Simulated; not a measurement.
Crystal: PIr2.

```
CELL_PARAMETERS angstrom
0.00000 2.76750 2.76750
2.76750 0.00000 2.76750
2.76750 2.76750 0.00000
ATOMIC_POSITIONS crystal
Ir 0.75000 0.75000 0.75000
Ir 0.25000 0.25000 0.25000
P 0.00000 0.00000 0.00000
```

```yaml
Program: an electronic-structure code
Task: relaxation of cell and atoms
Functional: BLYP
Dispersion: D3(BJ)
Potentials_or_basis: built-in PAW
Cutoff: "420 eV (not typed: the program's choice for these potentials)"
k_mesh: 8 × 8 × 8
Occupations: fermi-dirac, width 0.05 eV
Spin: no spin polarisation
```

At the start: volume 14.13 Å³/atom.

Question: Where does the relaxation end?

Answer: It ends after 4 steps and the volume is 14.33 Å³/atom (+1.4 %); space group Fm-3m (No. 225, to 0.05 Å).

Step by step:
| step | energy change (eV) | largest force (eV/Å) | volume (Å³) |
| --- | --- | --- | --- |
| 1 | 0.0000 | 0.0000 | 42.39 |
| 2 | -0.0065 | 0.0000 | 43.17 |
| 3 | -0.0072 | 0.0000 | 43.00 |
| 4 | -0.0075 | 0.0000 | 43.00 |

Final structure:
```
Ir P
1.0
     0.00000    2.78056    2.78056
     2.78056    0.00000    2.78056
     2.78056    2.78056    0.00000
Ir P
2 1
Cartesian
  4.1708 4.1708 4.1708
  1.3903 1.3903 1.3903
  0.0000 0.0000 0.0000
```

Caveat: the plane-wave basis is chosen anew once the cell has moved, so the energies of steps on either side of that aren't comparable; the PAW data sets come from PBE, with cores solved anew for the run's functional, which leaves a small shift of forces and pressure.

Timing: the BLYP+D3(BJ) cell relaxation behind this (3 atoms in its input) needed 2.6 s on 2 threads of AMD EPYC 7R43 (Zen 3), with a peak memory of 0.39 GiB. The command was `dft run input.yaml --threads 2 --pin off --max-ram 5632MiB --backend cpu --events-out ev --progress --plain --runs-dir out`. The host was shared, and the program was a development build.
